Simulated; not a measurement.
TiSe:

```xyz
4
Lattice="3.5590 0.0000 0.0000 -1.7795 3.0822 0.0000 0.0000 0.0000 6.2200" Properties=species:S:1:pos:R:3 pbc="T T T"
Se    1.7795    1.0274    4.6650
Se    0.0000    2.0548    1.5550
Ti    0.0000    0.0000    3.1100
Ti    0.0000    0.0000    0.0000
```

```yaml
Program: an electronic-structure code
Task: single point
Functional: PBE
Potentials_or_basis: all-electron LAPW, scalar-relativistic
Cutoff: 268 eV (chosen from the basis error)
Basis_error_allowed: 0.001 eV/atom
k_mesh: 9 × 9 × 5
Occupations: fermi-dirac, width 0.05 eV
Spin: no spin polarisation
```

On this cell: pressure 4.6 GPa; largest force under 0.003 eV/Å; band gap on the k mesh none (metal or under the smearing width).

The same run follows on a disturbed copy (atoms moved at random, drawn with an rms of 0.05 Å):

```
Se Ti
1.0
     3.55900    0.00000    0.00000
    -1.77950    3.08218    0.00000
     0.00000    0.00000    6.22000
Se Ti
2 2
Direct
  0.65652 0.33864 0.74700
  0.33367 0.65990 0.24808
  0.99902 0.99529 0.50362
  0.98731 0.00609 0.99872
```

Task: What does the disturbed cell give?

Result: The energy (extrapolated to zero smearing) moves by +7.6 meV/atom; pressure 4.8 GPa; largest force 0.476 eV/Å; band gap on the k mesh none (metal or under the smearing width).

Forces on the atoms (eV/Å):
```
Se   0.228 -0.155  0.220
Se  -0.317  0.191  0.120
Ti  -0.255  0.147 -0.375
Ti   0.344 -0.183  0.035
```

Stress tensor (GPa, compression positive):
```
 0.81  0.99  0.10
 0.99  2.06 -0.06
 0.10 -0.06 11.51
```

Cost: of two timed runs behind this (PBE single point; inputs of 4 atoms), the shorter took 18 s of wall time and the longer 3.7 min, on 2 threads of Arm Neoverse V1. Launch command: `dft run input.yaml --threads 2 --pin off --max-ram 6144MiB --backend cpu --events-out ev --progress --plain --runs-dir out`. The hosts were shared, and the program was a development build.
